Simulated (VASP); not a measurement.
Write an ASE script for VASP 6.6.1 that does the following.

```
Task                   : density of states
Functional             : revTPSS
Dispersion             : D4
Potentials or basis    : VASP PAW PBE potentials, release 64 (Ti_pv, Al, C)
Cutoff                 : 520 eV
k mesh                 : 6 × 6 × 6
Occupations            : fermi-dirac, width 0.05 eV
Spin                   : no spin polarisation
Further INCAR settings : ALGO = Normal; EDIFF = 1.00e-06; NBANDS = 42
```

The structure of Ti3AlC lies in Ti3AlC.cif:

```cif
data_Ti3AlC
_cell_length_a 4.16993733
_cell_length_b 4.16993733
_cell_length_c 4.16993733
_cell_angle_alpha 90.00000000
_cell_angle_beta 90.00000000
_cell_angle_gamma 90.00000000
_space_group_name_H-M_alt 'Pm-3m'
_space_group_name_Hall '-P 4 2 3'
_space_group_IT_number 221
loop_
_space_group_symop_operation_xyz
'x,y,z'
'-x,-y,-z'
'-y,x,z'
'y,-x,-z'
'-x,-y,z'
'x,y,-z'
'y,-x,z'
'-y,x,-z'
'x,-y,-z'
'-x,y,z'
'-y,-x,-z'
'y,x,z'
'-x,y,-z'
'x,-y,z'
'y,x,-z'
'-y,-x,z'
'z,x,y'
'-z,-x,-y'
'z,-y,x'
'-z,y,-x'
'z,-x,-y'
'-z,x,y'
'z,y,-x'
'-z,-y,x'
'-z,x,-y'
'z,-x,y'
'-z,-y,-x'
'z,y,x'
'-z,-x,y'
'z,x,-y'
'-z,y,x'
'z,-y,-x'
'y,z,x'
'-y,-z,-x'
'x,z,-y'
'-x,-z,y'
'-y,z,-x'
'y,-z,x'
'-x,z,y'
'x,-z,-y'
'-y,-z,x'
'y,z,-x'
'-x,-z,-y'
'x,z,y'
'y,-z,-x'
'-y,z,x'
'x,-z,y'
'-x,z,-y'
loop_
_atom_site_label
_atom_site_type_symbol
_atom_site_symmetry_multiplicity
_atom_site_Wyckoff_symbol
_atom_site_fract_x
_atom_site_fract_y
_atom_site_fract_z
_atom_site_occupancy
Ti1 Ti 3 c 0.0000000000 0.5000000000 0.5000000000 1
Al1 Al 1 a 0.0000000000 0.0000000000 0.0000000000 1
C1 C 1 b 0.5000000000 0.5000000000 0.5000000000 1
```

The cell comes from a database or a generator and needn't be the stable form of this composition.

The input as run:

run.py

```python
from ase.calculators.vasp import Vasp
from ase.dft.dos import DOS
from ase.io import read

atoms = read('Ti3AlC.cif', primitive_cell=True, subtrans_included=False)
calc = Vasp(
    directory='calc',
    xc='revtpss',
    pp='PBE',
    setups='materialsproject',
    prec='Accurate',
    encut=520,
    ediff=1e-06,
    ismear=-1,
    sigma=0.05,
    lreal=False,
    lasph=True,
    nelm=80,
    algo='Normal',
    isif=2,
    lwave=False,
    lcharg=False,
    lmaxmix=4,
    lmixtau=True,
    ivdw=13,
    vdw_s6=1.0,
    vdw_s8=1.53089454,
    vdw_a1=0.44880597,
    vdw_a2=4.64042317,
    lorbit=10,
    kpts=[6, 6, 6],
    gamma=True,
    nbands=42,
)
atoms.calc = calc

print('energy (eV):', atoms.get_potential_energy())
print('free energy (eV):', atoms.get_potential_energy(force_consistent=True))
print('forces (eV/A):')
print(atoms.get_forces())
print('stress (eV/A^3, Voigt):', atoms.get_stress())
print('Fermi level (eV):', calc.get_fermi_level())
dos = DOS(calc, width=0.2, window=(-10, 10), npts=201)
print('E - E_F (eV), DOS (1/eV)')
for e, g in zip(dos.get_energies(), dos.get_dos()):
    print(f'{e:8.3f} {g:10.4f}')
```

Potentials or basis: VASP PAW PBE potentials, release 64 (Ti_pv, Al, C).

The run is started by

```console
$ python run.py
```

Results of the run:

```
Pressure                                              : -4.9 GPa
Band gap on the k mesh                                : none (metal or under the smearing width)
Valence electrons inside the program's atomic spheres : Ti 8.68; Al 0.82; C 2.48
Dispersion energy per atom                            : -0.268 eV
```

Caveat: the PAW data sets were made with another functional, which shifts forces and pressure a little; pairwise dispersion overbinds metals, which lowers pressure and volume.

Wall time 3.7 min on 1 thread of AMD EPYC 7R13 Processor (Zen 3), with other jobs on the host, peak memory 0.18 GiB.
